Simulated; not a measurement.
# Tungsten, bcc under PBE: how the cold (Marzari-Vanderbilt) smearing moves the result

A convergence test of the cold (Marzari-Vanderbilt) smearing width. The geometry was relaxed under PBE beforehand and stays fixed; 7 values are run, from 0.01 to 1.0 eV. Wanted are the values from which on the energy stays within 10 and 1 meV/atom, and the pressure within 0.5 GPa, of the narrowest run. Within the series other settings stay. Spin polarisation is left out.

Computed with an electronic-structure code (DFT PBE, plane waves with PAW, scalar-relativistic, unless a step says otherwise).

**What is known from experiment.**

α-Tungsten is a body-centred cubic metal (Im-3m) whose partly filled 5d band binds it strongly, making it stiff and slow to expand on heating.

Synchrotron diffraction with Rietveld refinement gives a = 3.16047 ± 0.00006 Å for as-printed pure tungsten and 3.16162 ± 0.00004 Å for the tungsten matrix of an as-printed alloy with 0.5 ZrC, which has the larger microstrain [1]. Both lie 0.1–0.2 % below the usual room-temperature constant, far outside the fit errors. Thermal and zero-point expansion together make the room-temperature constant roughly 0.005 Å larger than a static one, so this offset matters in a comparison.

In a 20 nm film between HfO₂ layers on sapphire, the (110) spacing was 0.2252 nm at 1520 °C and 0.2239 nm after cooling to room temperature, with almost all the stress released [6]. Before that relaxation, the same kind of film expanded by 4 × 10⁻⁶ K⁻¹ up to 200 °C, which the source finds in good agreement with bulk tungsten [6]. Substrate curvature gives a mean of 5.1 × 10⁻⁶ K⁻¹ for a nanocrystalline film on silicon, in a study that finds expansion to depend on nanostructure [7]. The two coefficients also differ in direction, out of plane for the first and in plane for the second, and in temperature range.

Surface Brillouin spectroscopy on bulk polycrystalline tungsten, analysed as isotropic, gives E = 387 ± 17 GPa, G = 152.5 ± 4.5 GPa, K = 307 ± 16 GPa and a Poisson ratio of 0.288 ± 0.001, with K bounded above by the literature value [3]. An earlier static compression to 200 GPa, quoted in [2], also gives 307 GPa, with a pressure derivative of 4.53. Because of the bound, the match in K is weak confirmation. A sputtered layer squeezed between diamond micro-anvils reached a = 2.6659 ± 0.0015 Å, from which two equations of state give 423–516 GPa [2]. That point therefore cannot test an equation of state independently.

Hard X-ray photoemission at 5.93 keV on an argon-sputtered polycrystalline foil places the core levels, each to ± 0.05 eV, at 31.3 and 33.5 eV (4f₇/₂, 4f₅/₂), 36.9 and 47.6 eV (5p₃/₂, 5p₁/₂), 75.2 eV (5s), 243.4 and 255.9 eV (4d₅/₂, 4d₃/₂), 1806.3 and 1868.4 eV (3d₅/₂, 3d₃/₂), 2277.5 and 2571.3 eV (3p₃/₂, 3p₁/₂) and 2817.3 eV (3s) [4]. Soft X-ray positions differ by up to 0.3 eV, and the 3p and 3s lines are more than 10 eV wide [4]. An earlier Au Mα measurement, quoted in [4], put 3d₅/₂ at 1807.6 eV. These energies include relaxation around the core hole; semi-local Kohn–Sham eigenvalues lie shallower.

With the metal's L₃ edge set at 10206 eV, the 2p₃/₂ → 5d resonance of a metal disc peaks at 10208 eV, and an emission feature near −35 eV relative to the Fermi energy is assigned to the 4f orbitals alongside a calculated density of states [5]. The photoemission 4f energies are the sharper reference.

Sources

[1] "Alloying Effects on the Microstructure and Properties of Laser Additively Manufactured Tungsten Materials" (2023, arXiv:2311.02034)
[2] "Rapid Growth of Nanocrystalline Diamond on Single Crystal Diamond for Studies on Materials under Extreme Conditions" (2018, doi:10.1038/s41598-018-19915-9)
[3] "Amorphous, ultra-nano- and nano-crystalline tungsten-based coatings grown by Pulsed Laser Deposition: mechanical characterization by Surface Brillouin Spectroscopy" (2017, arXiv:1710.07581)
[4] "Lifetime effects and satellites in the photoelectron spectrum of tungsten metal" (2021, arXiv:2109.04761)
[5] "Comparative study of the around-Fermi electronic structure of 5d metals and metal-oxides by means of high-resolution X-ray emission and absorption spectroscopies" (2020, doi:10.1107/S1600577520003690)
[6] "Structural degradation of tungsten sandwiched in hafnia layers determined by in-situ XRD up to 1520 °C" (2021, doi:10.1038/s41598-021-82821-0)
[7] "Coefficient of thermal expansion of nanostructured tungsten based coatings assessed by thermally induced substrate curvature method" (2017, arXiv:1710.08183)

The runs below aren't set against these values.

### 1 The structure to begin with

The structure is cubic, space group Im-3m (No. 229). The conventional cell has a = 3.184 Å, b = 3.184 Å, c = 3.184 Å, α = 90.00°, β = 90.00°, γ = 90.00°. W (site symmetry m-3m) has 8 W at 2.76 Å as nearest neighbours.

Structure file:

```xyz
1
Lattice="-1.5922 1.5922 1.5922 1.5922 -1.5922 1.5922 1.5922 1.5922 -1.5922" Properties=species:S:1:pos:R:3 pbc="T T T"
W     0.0000    0.0000    0.0000
```

### 2 With a width of 0.01 eV

The run at 0.01 eV.

Contents of input.yaml:

```yaml
crystal:
  lattice:
    - [-1.5921723362, 1.5921723362, 1.5921723362]
    - [1.5921723362, -1.5921723362, 1.5921723362]
    - [1.5921723362, 1.5921723362, -1.5921723362]
  atoms:
    - { symbol: W, position: [0.0, 0.0, 0.0] }
hamiltonian:
  xc: pbe
  pseudopotentials:
    kind: paw
    paw:
      W: "pseudopotentials/W.paw"
basis:
  ecutwfc: 420
  fft_grid_basis: typed
kpoints:
  mp_grid: { grid: [14, 14, 14], shift: [0, 0, 0] }
magnetization:
  spin_polarized: false
scf:
  occupations: { method: cold, width: 0.01 }
  lower_state_search: "off"
output:
  stress: true
```

Command:

```console
$ dft run input.yaml --threads 1 --pin off --max-ram 3584MiB --backend cpu --events-out ev --progress --plain --runs-dir out
```

The log of the run, cut to the lines that bear on the results:

```text
[...]
Pseudopotentials: kind: paw
Pseudopotential: W, paw, valence charge 14, recommended cutoff 420 eV (normal), <dir>
Functional definition: PBE
[...]
Crystal: 1 atoms, lattice volume = 16.145 Å³
Basis set: ecut = 420 eV, 321 PW (Γ)
Bands: 11, of which v1, the nominal top of the filled ones, is band 7 counted from 1 (6 counted from 0)
Symmetry: 48 space group operations
Space group: Im-3m (ITA 229), of the structure as read, at distance tolerance 2.5e-5 Å
k-points: 104 of 2744
[...]
SCF iter   1: F=—  HF=-10384.815511 eV  |F-HF|=—  |Δ(HF+E_count)|=         —  Δρ=2.05e-3  dr2=2.98e-4  ethr=1.77e-3  ⟨swp⟩=5.8  Hψ=6296  notcnv=0
[...]
SCF iter   5: F=-10384.815274 eV  HF=-10384.815274 eV  |F-HF|=7.38e-8  |Δ(HF+E_count)|=   1.10e-7  S|Δr|=    0.00e0  Δρ=2.65e-5  dr2=8.81e-8  ethr=7.14e-10  ⟨swp⟩=5.0  Hψ=3913  notcnv=0
[...]
SCF converged after 5 iterations
Stability not checked: this state was not tested for a lower state beside it, because cold or Methfessel-Paxton smearing, or corrected tetrahedra, fill the levels in a way that the test cannot read (fill_not_monotonic; see scf.lower_state_search)
Free energy (F): -10384.815274 eV
[...]
E sigma→0 (E₀):  -10384.815263 eV
Entropy (-TS):   -0.000031 eV (-0.031 meV/atom)
Fermi energy:    22.248520 eV
[...]
--- Stress (GPa, compression-positive) ---
        0.372857      -0.000000       0.000000
       -0.000000       0.372857      -0.000000
        0.000000      -0.000000       0.372857
  P = ⅓ Tr σ = 0.3729 GPa (3.729 kbar)
```

Run time: 1.8 s. Hardware: 1 thread of Intel Xeon Platinum 8259CL at 2.50GHz (Skylake/Cascade Lake), shared host; peak memory 0.46 GiB.

### 3 With a width of 0.03 eV

The run at 0.03 eV.

input.yaml, as its differences from that of step 2:

```diff
@@ -21,3 +21,3 @@
 scf:
-  occupations: { method: cold, width: 0.01 }
+  occupations: { method: cold, width: 0.03 }
   lower_state_search: "off"
```

Command:

```console
$ dft run input.yaml --threads 1 --pin off --max-ram 3584MiB --backend cpu --events-out ev --progress --plain --runs-dir out
```

The log of the run, cut to the lines that bear on the results:

```text
[...]
[... 3 set-up lines as earlier in the session ...]
[...]
Crystal: 1 atoms, lattice volume = 16.145 Å³
Basis set: ecut = 420 eV, 321 PW (Γ)
Bands: 11, of which v1, the nominal top of the filled ones, is band 7 counted from 1 (6 counted from 0)
[... 2 set-up lines as earlier in the session ...]
k-points: 104 of 2744
[...]
SCF iter   1: F=—  HF=-10384.815579 eV  |F-HF|=—  |Δ(HF+E_count)|=         —  Δρ=2.05e-3  dr2=2.98e-4  ethr=1.77e-3  ⟨swp⟩=5.3  Hψ=6188  notcnv=0
[...]
SCF iter   5: F=-10384.815341 eV  HF=-10384.815341 eV  |F-HF|=7.25e-8  |Δ(HF+E_count)|=   1.14e-7  S|Δr|=    0.00e0  Δρ=2.61e-5  dr2=8.65e-8  ethr=7.14e-10  ⟨swp⟩=5.0  Hψ=3915  notcnv=0
[...]
SCF converged after 5 iterations
Stability not checked: this state was not tested for a lower state beside it, because cold or Methfessel-Paxton smearing, or corrected tetrahedra, fill the levels in a way that the test cannot read (fill_not_monotonic; see scf.lower_state_search)
Free energy (F): -10384.815341 eV
[...]
E sigma→0 (E₀):  -10384.815301 eV
Entropy (-TS):   -0.000120 eV (-0.120 meV/atom)
Fermi energy:    22.256949 eV
[...]
--- Stress (GPa, compression-positive) ---
        0.372986      -0.000000      -0.000000
       -0.000000       0.372986      -0.000000
        0.000000      -0.000000       0.372986
  P = ⅓ Tr σ = 0.3730 GPa (3.730 kbar)
```

It took 1.4 s on 1 thread of Intel Xeon Platinum 8259CL at 2.50GHz (Skylake/Cascade Lake), shared host; peak memory 0.46 GiB.

### 4 With a width of 0.1 eV

The run at 0.1 eV.

input.yaml, as its differences from that of step 3:

```diff
@@ -21,3 +21,3 @@
 scf:
-  occupations: { method: cold, width: 0.03 }
+  occupations: { method: cold, width: 0.1 }
   lower_state_search: "off"
```

Command:

```console
$ dft run input.yaml --threads 1 --pin off --max-ram 3584MiB --backend cpu --events-out ev --progress --plain --runs-dir out
```

The log of the run, cut to the lines that bear on the results:

```text
[...]
[... 3 set-up lines as earlier in the session ...]
[...]
Crystal: 1 atoms, lattice volume = 16.145 Å³
Basis set: ecut = 420 eV, 321 PW (Γ)
Bands: 11, of which v1, the nominal top of the filled ones, is band 7 counted from 1 (6 counted from 0)
[... 2 set-up lines as earlier in the session ...]
k-points: 104 of 2744
[...]
SCF iter   1: F=—  HF=-10384.815811 eV  |F-HF|=—  |Δ(HF+E_count)|=         —  Δρ=2.06e-3  dr2=2.98e-4  ethr=1.77e-3  ⟨swp⟩=5.0  Hψ=6009  notcnv=0
[...]
SCF iter   6: F=-10384.815569 eV  HF=-10384.815569 eV  |F-HF|=1.61e-8  |Δ(HF+E_count)|=   4.93e-8  S|Δr|=    0.00e0  Δρ=1.25e-5  dr2=1.93e-8  ethr=7.14e-10  ⟨swp⟩=4.0  Hψ=3338  notcnv=0
[...]
SCF converged after 6 iterations
Stability not checked: this state was not tested for a lower state beside it, because cold or Methfessel-Paxton smearing, or corrected tetrahedra, fill the levels in a way that the test cannot read (fill_not_monotonic; see scf.lower_state_search)
Free energy (F): -10384.815569 eV
[...]
E sigma→0 (E₀):  -10384.815277 eV
Entropy (-TS):   -0.000878 eV (-0.878 meV/atom)
Fermi energy:    22.251620 eV
[...]
--- Stress (GPa, compression-positive) ---
        0.330579      -0.000000      -0.000000
       -0.000000       0.330579       0.000000
       -0.000000      -0.000000       0.330579
  P = ⅓ Tr σ = 0.3306 GPa (3.306 kbar)
```

It took 1.9 s on 1 thread of Intel Xeon Platinum 8259CL at 2.50GHz (Skylake/Cascade Lake), shared host; peak memory 0.46 GiB.

### 5 With a width of 0.2 eV

The run at 0.2 eV.

input.yaml, as its differences from that of step 4:

```diff
@@ -21,3 +21,3 @@
 scf:
-  occupations: { method: cold, width: 0.1 }
+  occupations: { method: cold, width: 0.2 }
   lower_state_search: "off"
```

Command:

```console
$ dft run input.yaml --threads 1 --pin off --max-ram 3584MiB --backend cpu --events-out ev --progress --plain --runs-dir out
```

The log of the run, cut to the lines that bear on the results:

```text
[...]
[... 3 set-up lines as earlier in the session ...]
[...]
Crystal: 1 atoms, lattice volume = 16.145 Å³
Basis set: ecut = 420 eV, 321 PW (Γ)
Bands: 11, of which v1, the nominal top of the filled ones, is band 7 counted from 1 (6 counted from 0)
[... 2 set-up lines as earlier in the session ...]
k-points: 104 of 2744
[...]
SCF iter   1: F=—  HF=-10384.817721 eV  |F-HF|=—  |Δ(HF+E_count)|=         —  Δρ=1.74e-3  dr2=1.69e-4  ethr=1.77e-3  ⟨swp⟩=5.0  Hψ=6040  notcnv=0
[...]
SCF iter   6: F=-10384.817441 eV  HF=-10384.817441 eV  |F-HF|=1.49e-8  |Δ(HF+E_count)|=   6.85e-8  S|Δr|=    0.00e0  Δρ=1.18e-5  dr2=1.81e-8  ethr=7.14e-10  ⟨swp⟩=4.0  Hψ=3581  notcnv=0
[...]
SCF converged after 6 iterations
Stability not checked: this state was not tested for a lower state beside it, because cold or Methfessel-Paxton smearing, or corrected tetrahedra, fill the levels in a way that the test cannot read (fill_not_monotonic; see scf.lower_state_search)
Free energy (F): -10384.817441 eV
[...]
E sigma→0 (E₀):  -10384.815851 eV
Entropy (-TS):   -0.004770 eV (-4.770 meV/atom)
Fermi energy:    22.251586 eV
[...]
--- Stress (GPa, compression-positive) ---
        0.096666       0.000000       0.000000
       -0.000000       0.096666       0.000000
       -0.000000      -0.000000       0.096666
  P = ⅓ Tr σ = 0.0967 GPa (0.967 kbar)
```

Wall time 1.3 s (1 thread of Intel Xeon Platinum 8259CL at 2.50GHz (Skylake/Cascade Lake), shared host); peak memory 0.46 GiB.

### 6 With a width of 0.3 eV

The run at 0.3 eV.

input.yaml, as its differences from that of step 5:

```diff
@@ -21,3 +21,3 @@
 scf:
-  occupations: { method: cold, width: 0.2 }
+  occupations: { method: cold, width: 0.3 }
   lower_state_search: "off"
```

Command:

```console
$ dft run input.yaml --threads 1 --pin off --max-ram 3584MiB --backend cpu --events-out ev --progress --plain --runs-dir out
```

The log of the run, cut to the lines that bear on the results:

```text
[...]
[... 3 set-up lines as earlier in the session ...]
[...]
Crystal: 1 atoms, lattice volume = 16.145 Å³
Basis set: ecut = 420 eV, 321 PW (Γ)
Bands: 11, of which v1, the nominal top of the filled ones, is band 7 counted from 1 (6 counted from 0)
[... 2 set-up lines as earlier in the session ...]
k-points: 104 of 2744
[...]
SCF iter   1: F=—  HF=-10384.820041 eV  |F-HF|=—  |Δ(HF+E_count)|=         —  Δρ=1.61e-3  dr2=1.46e-4  ethr=1.77e-3  ⟨swp⟩=5.0  Hψ=5991  notcnv=0
[...]
SCF iter   6: F=-10384.819764 eV  HF=-10384.819764 eV  |F-HF|=9.81e-9  |Δ(HF+E_count)|=   5.96e-8  S|Δr|=    0.00e0  Δρ=9.85e-6  dr2=1.18e-8  ethr=7.14e-10  ⟨swp⟩=2.6  Hψ=4063  notcnv=0
[...]
SCF converged after 6 iterations
Stability not checked: this state was not tested for a lower state beside it, because cold or Methfessel-Paxton smearing, or corrected tetrahedra, fill the levels in a way that the test cannot read (fill_not_monotonic; see scf.lower_state_search)
Free energy (F): -10384.819764 eV
[...]
E sigma→0 (E₀):  -10384.817433 eV
Entropy (-TS):   -0.006995 eV (-6.995 meV/atom)
Fermi energy:    22.237885 eV
[...]
--- Stress (GPa, compression-positive) ---
       -0.108033      -0.000000      -0.000000
        0.000000      -0.108033      -0.000000
       -0.000000      -0.000000      -0.108033
  P = ⅓ Tr σ = -0.1080 GPa (-1.080 kbar)
```

Wall time 1.8 s (1 thread of Intel Xeon Platinum 8259CL at 2.50GHz (Skylake/Cascade Lake), shared host); peak memory 0.46 GiB.

### 7 With a width of 0.6 eV

The run at 0.6 eV.

input.yaml, as its differences from that of step 6:

```diff
@@ -21,3 +21,3 @@
 scf:
-  occupations: { method: cold, width: 0.3 }
+  occupations: { method: cold, width: 0.6 }
   lower_state_search: "off"
```

Command:

```console
$ dft run input.yaml --threads 1 --pin off --max-ram 3584MiB --backend cpu --events-out ev --progress --plain --runs-dir out
```

The log of the run, cut to the lines that bear on the results:

```text
[...]
[... 3 set-up lines as earlier in the session ...]
[...]
Crystal: 1 atoms, lattice volume = 16.145 Å³
Basis set: ecut = 420 eV, 321 PW (Γ)
Bands: 11, of which v1, the nominal top of the filled ones, is band 7 counted from 1 (6 counted from 0)
[... 2 set-up lines as earlier in the session ...]
k-points: 104 of 2744
[...]
SCF iter   1: F=—  HF=-10384.826129 eV  |F-HF|=—  |Δ(HF+E_count)|=         —  Δρ=1.59e-3  dr2=1.51e-4  ethr=1.77e-3  ⟨swp⟩=5.0  Hψ=5871  notcnv=0
[...]
SCF iter   6: F=-10384.825878 eV  HF=-10384.825878 eV  |F-HF|=9.24e-9  |Δ(HF+E_count)|=   1.21e-7  S|Δr|=    0.00e0  Δρ=8.56e-6  dr2=1.10e-8  ethr=7.14e-10  ⟨swp⟩=4.4  Hψ=3749  notcnv=0
[...]
SCF converged after 6 iterations
Stability not checked: this state was not tested for a lower state beside it, because cold or Methfessel-Paxton smearing, or corrected tetrahedra, fill the levels in a way that the test cannot read (fill_not_monotonic; see scf.lower_state_search)
Free energy (F): -10384.825878 eV
[...]
E sigma→0 (E₀):  -10384.825202 eV
Entropy (-TS):   -0.002027 eV (-2.027 meV/atom)
Fermi energy:    22.159884 eV
[...]
--- Stress (GPa, compression-positive) ---
       -0.274860      -0.000000      -0.000000
       -0.000000      -0.274860      -0.000000
        0.000000      -0.000000      -0.274860
  P = ⅓ Tr σ = -0.2749 GPa (-2.749 kbar)
```

It took 2.1 s on 1 thread of Intel Xeon Platinum 8259CL at 2.50GHz (Skylake/Cascade Lake), shared host; peak memory 0.46 GiB.

### 8 With a width of 1.0 eV

The run at 1.0 eV.

input.yaml, as its differences from that of step 7:

```diff
@@ -21,3 +21,3 @@
 scf:
-  occupations: { method: cold, width: 0.6 }
+  occupations: { method: cold, width: 1.0 }
   lower_state_search: "off"
```

Command:

```console
$ dft run input.yaml --threads 1 --pin off --max-ram 3584MiB --backend cpu --events-out ev --progress --plain --runs-dir out
```

The log of the run, cut to the lines that bear on the results:

```text
[...]
[... 3 set-up lines as earlier in the session ...]
[...]
Crystal: 1 atoms, lattice volume = 16.145 Å³
Basis set: ecut = 420 eV, 321 PW (Γ)
Bands: 11, of which v1, the nominal top of the filled ones, is band 7 counted from 1 (6 counted from 0)
[... 2 set-up lines as earlier in the session ...]
k-points: 104 of 2744
[...]
SCF iter   1: F=—  HF=-10384.797948 eV  |F-HF|=—  |Δ(HF+E_count)|=         —  Δρ=1.50e-3  dr2=1.39e-4  ethr=1.77e-3  ⟨swp⟩=5.0  Hψ=5871  notcnv=0
[...]
SCF iter   6: F=-10384.797684 eV  HF=-10384.797684 eV  |F-HF|=6.88e-9  |Δ(HF+E_count)|=   8.59e-8  S|Δr|=    0.00e0  Δρ=7.48e-6  dr2=8.53e-9  ethr=7.14e-10  ⟨swp⟩=4.3  Hψ=3727  notcnv=0
[...]
SCF converged after 6 iterations
Stability not checked: this state was not tested for a lower state beside it, because cold or Methfessel-Paxton smearing, or corrected tetrahedra, fill the levels in a way that the test cannot read (fill_not_monotonic; see scf.lower_state_search)
Free energy (F): -10384.797684 eV
[...]
E sigma→0 (E₀):  -10384.849513 eV
Entropy (-TS):   0.155486 eV (155.486 meV/atom)
Fermi energy:    21.931747 eV
[...]
--- Stress (GPa, compression-positive) ---
       -2.177050      -0.000000       0.000000
       -0.000000      -2.177050      -0.000000
       -0.000000      -0.000000      -2.177050
  P = ⅓ Tr σ = -2.1771 GPa (-21.771 kbar)
```

Wall time 2.2 s (1 thread of Intel Xeon Platinum 8259CL at 2.50GHz (Skylake/Cascade Lake), shared host); peak memory 0.46 GiB.

### 9 All values side by side

Energies count from the run at 0.01 eV.

```
smearing (eV)  F (meV/atom)  E(σ → 0) (meV/atom)  P (GPa)  SCF cycles  CPU time
         0.01          0.00                 0.00     0.37           5     1.8 s
         0.03         -0.07                -0.04     0.37           5     1.4 s
          0.1         -0.30                -0.01     0.33           6     1.9 s
          0.2         -2.17                -0.59     0.10           6     1.3 s
          0.3         -4.49                -2.17    -0.11           6     1.8 s
          0.6        -10.60                -9.94    -0.27           6     2.1 s
          1.0         17.59               -34.25    -2.18           6     2.2 s
```

### 10 Results

```
                                           quantity                       value
       E(σ → 0) stays within 10 meV/atom of 0.01 eV                up to 0.6 eV
                   E(σ → 0) stays within 1 meV/atom                up to 0.2 eV
                      pressure stays within 0.5 GPa                up to 0.3 eV
                                pressure at 0.01 eV                    0.37 GPa
energy of a separate run on a finer mesh (23×23×23)  -9.6 meV/atom from 0.01 eV
```

**Reading.** At 1.0 eV the energy differs by -34.2 meV/atom and the pressure by -2.5 GPa. The free energy F moves by +17.6 meV/atom over the range, and the estimate for σ → 0 by -34.2. This scheme cancels the term in the square of the width, so F moves little up to 0.2 eV. The mesh (14×14×14) is fixed, so the narrowest widths carry a k-point error of their own. The yardstick itself is unsettled by 9.6 meV/atom against the finer mesh, so the thresholds above hold only within this series, and wider smearing, which averages over more states, can land nearer the fine-mesh value than the narrowest does.
